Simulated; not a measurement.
# I (Cmce): a series of runs, part 2 of 2

**5. Relaxation of cell and atoms, PBEsol, target pressure 20 GPa, at which the enthalpy is minimised**

Input file input.yaml:

```yaml
crystal:
  lattice:
    - [3.635035, -2.39502, 0.0]
    - [3.635035, 2.39502, 0.0]
    - [0.0, 0.0, 9.79344]
  atoms:
    - { symbol: I, position: [0.6493, 0.3507, 0.3844] }
    - { symbol: I, position: [0.1493, 0.8507, 0.1156] }
    - { symbol: I, position: [0.3507, 0.6493, 0.6156] }
    - { symbol: I, position: [0.8507, 0.1493, 0.8844] }
kpoints:
  mp_grid: { grid: [7, 7, 3] }
scf:
  occupations: { method: fermi_dirac, width: 0.05 }
hamiltonian:
  xc: pbesol
  pseudopotentials: { kind: all_electron, lapw: { basis_error: 0.002 } }
output:
  forces: true
  stress: true
relax:
  f_tol: 0.02
  max_steps: 60
  cell: { p_target: 20 }
```

The run is started by

```sh
$ dft run input.yaml --threads 2 --pin off --max-ram 8192MiB --backend cpu --events-out ev --progress --plain --runs-dir out
```

Run time: 13 min. Hardware: 2 threads of Intel Xeon at 2.50GHz (Skylake/Cascade Lake), shared host; peak memory 0.8 GiB.

The run converged. Its results:

```
Free energy                                            : -774242.8168 eV
Relaxed volume                                         : 24.70 Å³/atom
Relaxed cell                                           : a = 3.483 Å, b = 3.483 Å, c = 8.402 Å, α = 90.00°, β = 90.00°, γ = 75.75°
Space group after relaxing (to 0.05 Å)                 : Fmmm (No. 69)
Energy change on relaxing (the enthalpy is what falls) : +540.2 meV/atom
Ionic steps                                            : 15
Pressure after relaxing                                : 20.0 GPa
Band gap on the k mesh                                 : none (metal or under the smearing width)
```

The path:
```csv
step,energy change (eV),largest force (eV/Å),volume (Å³)
1,0.0000,0.7589,170.52
2,-0.0168,0.8985,147.24
3,0.3266,0.7540,128.27
4,0.8892,0.5838,114.58
5,1.6101,0.4119,104.71
6,2.0616,0.2250,100.72
7,2.0120,0.1697,100.81
8,1.9095,0.0179,101.26
9,1.9457,0.0072,100.80
10,2.1995,0.0370,98.60
11,2.1872,0.0052,98.65
12,2.1634,0.0002,98.82
13,2.1569,0.0007,98.87
14,2.1606,0.0011,98.81
15,2.1606,0.0010,98.81
```

Final structure:
```cif
data_structure
_symmetry_space_group_name_H-M 'P 1'
_symmetry_Int_Tables_number 1
_cell_length_a 3.4832
_cell_length_b 3.4832
_cell_length_c 8.4021
_cell_angle_alpha 90.000
_cell_angle_beta 90.000
_cell_angle_gamma 75.754
_cell_volume 98.81
loop_
_atom_site_label
_atom_site_type_symbol
_atom_site_fract_x
_atom_site_fract_y
_atom_site_fract_z
_atom_site_occupancy
I1 I 0.74999 0.25001 0.37501 1
I2 I 0.24999 0.75001 0.12499 1
I3 I 0.25001 0.74999 0.62499 1
I4 I 0.75001 0.24999 0.87501 1
```

Levels at points of the mesh, in eV from the Fermi level:
```
           k point  band 66  band 67  band 68  band 69  band 70  band 71  band 72  band 73  band 74  band 75
(0.00, 0.00, 0.00)    -2.16    -1.71    -0.51    -0.51     0.61     1.94     2.00     2.25     3.70     5.56
```

Caveat: the volume moved by over 15 %.

**6. Relaxation of cell and atoms, PBEsol, target pressure 30 GPa, at which the enthalpy is minimised**

Edit input.yaml of step 5 so:

```diff
@@ -23,2 +23,2 @@
   max_steps: 60
-  cell: { p_target: 20 }
+  cell: { p_target: 30 }
```

Potentials or basis: all-electron LAPW, scalar-relativistic.

The run is started by

```sh
$ dft run input.yaml --threads 2 --pin off --max-ram 8192MiB --backend cpu --events-out ev --progress --plain --runs-dir out
```

Log:

```text
Warning: RAYON_NUM_THREADS=2 ignored (pool sized by the plan → 2); use --threads N
The last accepted step is kept in <dir> (removed where the run ends without a failure and the disk answers)
LAPW: plane waves up to 8.492 Å⁻¹, error target 2.0e-3 eV per atom; small_component_spin mean_spin; I in spheres of 1.299 Å, 25 of its electrons in bands, Dirac shells [] (how accurate: hamiltonian.pseudopotentials.lapw.basis_error, Limitations)
Engine: dft, x86_64-unknown-linux-gnu
Pseudopotentials: kind: all_electron
Pseudopotential: I, LAPW, valence charge 25, lapw/all_electron/scalar/gaussian/I, Koelling and Harmon's equation, gaussian nucleus
Functional definition: PBEsol
  exchange = pbesol_x
[... 226 lines left out ...]
  k-point 1: bands = ["-582.6171", "-582.6171", "-582.6171", "-582.6171", "-582.6155", "-582.6155", "-582.6155", "-582.6155", "-582.5786", "-582.5786", "-582.5786", "-582.5786", "-582.5762", "-582.5762", "-582.5762", "-582.5762", "-582.5638", "-582.5638", "-582.5638", "-582.5638", "-157.5085", "-157.5085", "-157.5084", "-157.5084", "-104.6252", "-104.6249", "-104.6242", "-104.6239", "-104.6184", "-104.6181", "-104.6173", "-104.6170", "-104.4990", "-104.4990", "-104.4990", "-104.4989", "-27.6282", "-27.6090", "-27.5996", "-27.5927", "-27.5749", "-27.5690", "-27.5559", "-27.5363", "-27.5080", "-27.5036", "-27.4917", "-27.4874", "-27.4816", "-27.4795", "-27.4737", "-27.4715", "-27.4637", "-27.4566", "-27.4372", "-27.4301", "1.2296", "1.8985", "4.4311", "6.0316", "12.3505", "14.2824", "14.4851", "15.2509", "16.5344", "17.0943", "18.1010", "18.1855", "18.8878", "19.6561", "19.8453", "19.9119", "21.0533", "21.9033", "22.5280", "22.7115", "25.0263", "26.8919", "28.1306", "28.2633", "28.2939", "28.2973", "28.4891", "30.1434"]
  k-point 2: bands = ["-582.6171", "-582.6171", "-582.6171", "-582.6171", "-582.6155", "-582.6155", "-582.6155", "-582.6155", "-582.5786", "-582.5786", "-582.5786", "-582.5786", "-582.5762", "-582.5762", "-582.5762", "-582.5762", "-582.5638", "-582.5638", "-582.5638", "-582.5638", "-157.5085", "-157.5084", "-157.5084", "-157.5084", "-104.6252", "-104.6246", "-104.6246", "-104.6239", "-104.6184", "-104.6177", "-104.6177", "-104.6170", "-104.4990", "-104.4990", "-104.4990", "-104.4990", "-27.6303", "-27.6000", "-27.5846", "-27.5846", "-27.5829", "-27.5829", "-27.5682", "-27.5347", "-27.5060", "-27.4964", "-27.4964", "-27.4846", "-27.4822", "-27.4763", "-27.4763", "-27.4717", "-27.4644", "-27.4452", "-27.4452", "-27.4295", "1.2652", "3.2076", "3.2078", "6.8025", "11.5824", "13.7059", "14.1135", "14.1137", "15.8600", "17.4974", "17.4975", "18.2529", "18.2529", "18.9056", "19.8027", "20.2604", "21.1724", "23.4436", "24.4018", "24.4019", "26.1469", "26.1469", "27.0766", "27.4247", "27.5305", "27.5305", "28.1212", "29.7844"]
  k-point 31: bands = ["-582.6171", "-582.6171", "-582.6171", "-582.6171", "-582.6155", "-582.6155", "-582.6155", "-582.6155", "-582.5786", "-582.5786", "-582.5786", "-582.5786", "-582.5762", "-582.5762", "-582.5762", "-582.5762", "-582.5638", "-582.5638", "-582.5638", "-582.5638", "-157.5085", "-157.5085", "-157.5084", "-157.5084", "-104.6252", "-104.6250", "-104.6243", "-104.6241", "-104.6182", "-104.6179", "-104.6174", "-104.6172", "-104.4993", "-104.4993", "-104.4991", "-104.4990", "-27.6300", "-27.6121", "-27.5982", "-27.5910", "-27.5719", "-27.5654", "-27.5611", "-27.5415", "-27.5007", "-27.4934", "-27.4771", "-27.4746", "-27.4742", "-27.4690", "-27.4663", "-27.4633", "-27.4614", "-27.4558", "-27.4371", "-27.4312", "4.5426", "4.9493", "5.8930", "6.0541", "10.5794", "11.3019", "11.6681", "11.7827", "13.3538", "14.0432", "14.6337", "15.0304", "15.1460", "15.7947", "17.2943", "18.1941", "22.1360", "23.5336", "23.7334", "24.7259", "25.8135", "26.4466", "26.8464", "29.8620", "32.4836", "33.0553", "33.1426", "33.2315"]
--- Relaxed structure (13 steps of the walk, 12 accepted, 1 SCFs on fresh bases) ---
  F+E_penalty+E_count = -774241.57195510 eV   max|allowed force component| = 3.635e-4 eV/Å   (the final SCF, on the basis selected at the relaxed cell)
  cell:  # Å, volume = 90.6521 Å³
    - [2.569605606004079, -2.122261804941013, 8.967603158132022e-17]
    - [2.569605606004079, 2.122261804941013, 8.96760315813202e-17]
    - [2.416034053949314e-16, -3.975298167569913e-32, 8.311558950108422]
  atoms:
    - { symbol: I, position: [0.7500230232315195, 0.24997697676848044, 0.3749984371757754] }
    - { symbol: I, position: [0.2500230232315195, 0.7499769767684805, 0.12500156282422453] }
    - { symbol: I, position: [0.24997697676848044, 0.7500230232315195, 0.6250015628242245] }
    - { symbol: I, position: [0.7499769767684805, 0.2500230232315194, 0.8749984371757755] }
```

It took 9.7 min on 2 threads of Intel Xeon at 2.50GHz (Skylake/Cascade Lake), shared host; peak memory 0.74 GiB.

Results:

* Free energy: -774241.5720 eV
* Relaxed volume: 22.66 Å³/atom
* Relaxed cell: a = 3.333 Å, b = 3.333 Å, c = 8.312 Å, α = 90.00°, β = 90.00°, γ = 79.11°
* Space group after relaxing (to 0.05 Å): Fmmm (No. 69)
* Energy change on relaxing (the enthalpy is what falls): +851.4 meV/atom
* Ionic steps: 13
* Pressure after relaxing: 30.0 GPa
* Band gap on the k mesh: none (metal or under the smearing width)

Step by step:
| step | energy change (eV) | largest force (eV/Å) | volume (Å³) |
| --- | --- | --- | --- |
| 1 | 0.0000 | 0.7589 | 170.52 |
| 2 | 0.0320 | 1.1417 | 146.98 |
| 3 | 0.4677 | 1.2015 | 127.27 |
| 4 | 1.2036 | 1.0190 | 112.62 |
| 5 | 2.1236 | 0.7885 | 101.59 |
| 6 | 2.7503 | 0.6216 | 95.73 |
| 7 | 4.0845 | 0.3273 | 87.91 |
| 8 | 3.3559 | 0.0832 | 90.99 |
| 9 | 3.4139 | 0.0009 | 90.66 |
| 10 | 3.4073 | 0.0006 | 90.69 |
| 11 | 3.4080 | 0.0001 | 90.69 |
| 12 | 3.4055 | 0.0005 | 90.65 |
| 13 | 3.4055 | 0.0005 | 90.65 |

Final structure:
```
CELL_PARAMETERS angstrom
2.56961 -2.12226 0.00000
2.56961 2.12226 0.00000
0.00000 0.00000 8.31156
ATOMIC_POSITIONS crystal
I 0.75002 0.24998 0.37500
I 0.25002 0.74998 0.12500
I 0.24998 0.75002 0.62500
I 0.74998 0.25002 0.87500
```

Levels at points of the mesh, in eV from the Fermi level:
```csv
k point,band 68,band 69,band 70,band 71,band 72,band 73
"(0.00, 0.00, 0.00)",-0.53,-0.53,1.48,2.04,2.27,2.34
```

Caveat: the volume moved by over 15 %.

**7. Overview**

```tsv
cell	gap on the mesh (eV)	pressure (GPa)
relaxed	0.82	0.0
relaxed to 5 GPa	-	5.0
relaxed to 10 GPa	-	10.0
relaxed to 20 GPa	none	20.0
relaxed to 30 GPa	none	30.0
```

Alike in all rows: task relaxation of cell and atoms; level PBEsol; potentials or basis all-electron LAPW, scalar-relativistic; no spin polarisation; k mesh 7 × 7 × 3; smearing fermi-dirac 0.05 eV; basis error allowed 0.002 eV/atom.

Caveats: the volume moved by over 15 % (some runs); spin-orbit coupling is left out, which moves the levels of the heavy elements (some runs); an odd mesh through Γ misses points on the zone boundary, where band edges often lie (some runs).

Compare energies only between runs with the same functional and basis.
